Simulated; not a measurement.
# ThSi$_{2}$Pt$_{2}$: relaxation

The command:

```bash
dft run input.yaml --threads 2 --pin off --max-ram 3584MiB --backend cpu --events-out ev --progress --plain --runs-dir out
```

Input:

```yaml
crystal:
  lattice:
    - [0.0, 4.219104, 0.0]
    - [4.219104, 0.0, 0.0]
    - [2.109552, 2.109552, -4.850815]
  atoms:
    - { symbol: Si, position: [0.375, 0.375, 0.25] }
    - { symbol: Si, position: [0.625, 0.625, 0.75] }
    - { symbol: Pt, position: [0.75, 0.25, 0.5] }
    - { symbol: Pt, position: [0.25, 0.75, 0.5] }
    - { symbol: Th, position: [0.0, 0.0, 0.0] }
  symmetry: { tolerance: 0.0003 }
kpoints:
  mp_grid: { grid: [7, 7, 7], shift: [0, 0, 0] }
magnetization:
  spin_polarized: false
scf:
  occupations: { method: fermi_dirac }
  lower_state_search: "off"
hamiltonian:
  pseudopotentials: { kind: paw }
  xc: pbe
basis:
  ecutwfc: 420
  fft_grid_basis: typed
relax:
  max_steps: 60
  cell: { p_target: 0.0 }
output:
  forces: true
  stress: true
  eigenvalues: true
  bader: true
  populations: true
  elf: true
  write_potential: true
  volumetric_format: npy
  dos:
    e_range: [-12, 8]
    de: 0.05
    projected: { site_lists: { Pt: [Pt], Si: [Si], Th: [Th] } }
checkpoint:
  read: saved_state
```

Origin of the cell: a database entry, scaled a little.

The smearing width isn't typed, so it takes its default of 0.1 eV.

The saved state is a converged single point of the same cell.

Excerpt of the output:

```
Th: projections on atomic orbitals take those of the free atom [Xe 4f14 5d10] 5f0 6s2 6p6 6d2 7s2, of charge +0.00 (hamiltonian.pseudopotentials.projection_atoms); the dataset's partial waves […]
Pseudopotentials: kind: paw
Pseudopotential: Si, paw, valence charge 4, recommended cutoff 420 eV (normal), Si.paw
Pseudopotential: Pt, paw, valence charge 18, recommended cutoff 420 eV (normal), Pt.paw
Pseudopotential: Th, paw, valence charge 12, recommended cutoff 420 eV (normal), Th.paw
Functional definition: PBE
  exchange = pbe_x(kappa = kappa, mu = beta*pi^2/3)
  correlation = pbe_c(beta = beta)
Crystal: 5 atoms, lattice volume = 86.349 Å³
Basis set: ecut = 420 eV, 1661 PW (Γ), exchange–correlation on 60×60×80 points (8 copies of the dense FFT grid, shifted against one another)
Bands: 34, of which v1, the nominal top of the filled ones, is band 28 counted from 1 (27 counted from 0)
[… 10 lines left out …]
Initial density: read from a saved state, or passed on in memory by an earlier SCF of this step, an earlier step, the calling program or the single point that the run made first
Functional: x = pbe(κ = 0.804, μ = 0.219515), c = pbe(β = 0.066725)
SCF iter   1: F=—  HF=-39556.279753 eV  Δρ=9.45e-4  dr2=9.07e-4
SCF iter   2: F=—  HF=-39556.279851 eV  Δρ=4.16e-4  dr2=8.20e-5
SCF iter   3: F=—  HF=-39556.279899 eV  Δρ=1.85e-4  dr2=2.75e-5
SCF iter   4: F=—  HF=-39556.279907 eV  Δρ=3.46e-5  dr2=9.46e-7
SCF iter   5: F=-39556.279908 eV  HF=-39556.279908 eV  Δρ=8.57e-6  dr2=6.38e-8
relax step   1: F+E_penalty+E_count = -39556.279908 eV  Δ(F+E_penalty+E_count) = +0.000e0 eV  max|allowed force component| = 1.130e0 eV/Å  Δτ_max = 0.0000 Å  P = +11.148 GPa  Ω = 86.349 Å³  ( […]
relax step   2: F+E_penalty+E_count = -39556.420491 eV  Δ(F+E_penalty+E_count) = -1.406e-1 eV  max|allowed force component| = 1.309e-1 eV/Å  Δτ_max = 0.0283 Å  P = -5.271 GPa  Ω = 94.245 Å³ […]
relax step   3: F+E_penalty+E_count = -39556.476549 eV  Δ(F+E_penalty+E_count) = -5.606e-2 eV  max|allowed force component| = 2.458e-1 eV/Å  Δτ_max = 0.0060 Å  P = -0.821 GPa  Ω = 91.467 Å³ […]
relax step   4: F+E_penalty+E_count = -39556.481624 eV  Δ(F+E_penalty+E_count) = -5.075e-3 eV  max|allowed force component| = 1.502e-1 eV/Å  Δτ_max = 0.0095 Å  P = +0.154 GPa  Ω = 90.814 Å³ […]
relax step   5: F+E_penalty+E_count = -39556.483000 eV  Δ(F+E_penalty+E_count) = -1.376e-3 eV  max|allowed force component| = 6.275e-4 eV/Å  Δτ_max = 0.0087 Å  P = +0.026 GPa  Ω = 90.787 Å³ […]
relax step   6: F+E_penalty+E_count = -39556.484281 eV  Δ(F+E_penalty+E_count) = -1.281e-3 eV  max|allowed force component| = 8.321e-4 eV/Å  Δτ_max = 0.0000 Å  P = +0.024 GPa  Ω = 90.787 Å³  stress off target by 3.46e-2 GPa […]
SCF 6 converged in 6 iterations: F = -39556.484281 eV  dr2 = 1.82e-11
basis re-selected at this cell: Δ(F+E_penalty+E_count) = -1.281e-3 eV, ΔP = -0.002 GPa vs the last step (what re-selecting the basis moved, of the pressure what is left beyond the Pulay corre […]
SCF converged after 6 iterations
Free energy (F): -39556.484281 eV
Harris-Foulkes:  -39556.484281 eV  (|F-HF|=0.00e0)
Internal energy: -39556.401767 eV  (E = F + TS)
E sigma→0 (E₀):  -39556.443024 eV
Entropy (-TS):   -0.082514 eV (-16.503 meV/atom)
Fermi energy:    16.833509 eV
--- Per-component energies (eV) ---
  E_band       = -412.881458
  E_kinetic    = 1588.203882
  E_local      = -5143.033788  (includes V_loc(G=0)·N_el)
  E_nonlocal   = 604.556219
  E_hartree    = 2024.386398
  E_xc         = -1027.309389
  E_vxc        = -882.823054  (∫ρ·V_xc dr)
  E_paw        = -31981.636328  (= ΣΔE_a)
  E_vpaw       = -628.558170  (= ΣTr[D̂ρ^β])
  E_aug_tail   = 0.000386  (compensation charges beyond the density's cutoff)
  E_ewald      = -5621.569147
  E_smearing   = -0.082514  (= −TS)
  Σ components = -39556.484281   (vs F -39556.484281, Δ=0.00e0)
--- Forces (eV/Å), atoms counted from 1 ---
  atom   1  Si     0.000000     0.000000    -0.000832
  atom   2  Si     0.000000     0.000000     0.000832
  atom   3  Pt     0.000000     0.000000    -0.000000
  atom   4  Pt     0.000000     0.000000     0.000000
  atom   5  Th    -0.000000    -0.000000     0.000000
  max |Σ_I F_I| component: 1.04e-17 eV/Å
--- Stress (GPa, compression-positive) ---
        0.019096       0.000000       0.000000
        0.000000       0.019096       0.000000
        0.000000       0.000000       0.034648
  P = ⅓ Tr σ = 0.0243 GPa (0.243 kbar)
--- Relaxed structure (5 steps of the walk, 5 accepted, 1 SCFs on fresh bases) ---
  F+E_penalty+E_count = -39556.484281 eV   max|allowed force component| = 8.321e-4 eV/Å   (the final SCF, on the basis selected at the relaxed cell)
  cell:  # Å, volume = 90.7870 Å³
    - [0.0, 4.268330, 0.0]
    - [4.268330, 0.0, 0.0]
    - [2.134165, 2.134165, -4.983192]
  atoms:
    - { symbol: Si, position: [0.380416, 0.380416, 0.239167] }
    - { symbol: Si, position: [0.619584, 0.619584, 0.760833] }
    - { symbol: Pt, position: [0.75, 0.25, 0.500000] }
    - { symbol: Pt, position: [0.25, 0.75, 0.500000] }
    - { symbol: Th, position: [0.0, 0.0, 0.0] }
--- Löwdin populations: 5 sites ---
  site symbol       q [e]
     0     Si      4.1755
     1     Si      4.1755
     2     Pt     17.6388
     3     Pt     17.6388
     4     Th     11.9481
  spilling = 0.007560 (of n_electrons = 56.000000)
--- Bader charges: 5 sites ---
  site symbol  charge [e]  shift [e]
     0     Si      0.2750     0.0036
     1     Si      0.2750     0.0036
     2     Pt     -1.1897     0.0036
     3     Pt     -1.1898     0.0036
     4     Th      1.8296     0.0000
  estimated error of the sums over rays = 8.3e-4 e
```

The starting structure.

Space group I4/mmm (No. 139); the run's cell has a = 4.219 Å, b = 4.219 Å, c = 5.695 Å, α = 68.26°, β = 68.26°, γ = 90.00°. Shortest distances: Si–Si 2.43 Å, Pt–Si 2.43 Å, Pt–Pt 2.98 Å, Pt–Th 3.21 Å, Si–Th 3.22 Å.

After:

Space group I4/mmm (No. 139); the run's cell has a = 4.268 Å, b = 4.268 Å, c = 5.826 Å, α = 68.51°, β = 68.51°, γ = 90.00°. Shortest distances: Si–Si 2.38 Å, Pt–Si 2.50 Å, Pt–Pt 3.02 Å, Si–Th 3.24 Å, Pt–Th 3.28 Å.

- Free energy lowered by: 40.9 meV/atom
- Volume change: 5.14 %
- Final pressure: 0.02 GPa
- Relaxation steps listed: 6
- Formation energy (elements under the same functional, gases as molecules, uncorrected): -1.024 eV/atom
- Gap on the mesh: none (metal)

Caveats: no moments, though an odd count or open d shells may carry them; no spin-orbit coupling, though heavy elements are present; the relaxation held the start's symmetry, so the end may be a saddle point.

Time: 37 s on 2 threads of Arm Neoverse V2, with other jobs on the host, peak memory 0.47 GiB, from a saved density.
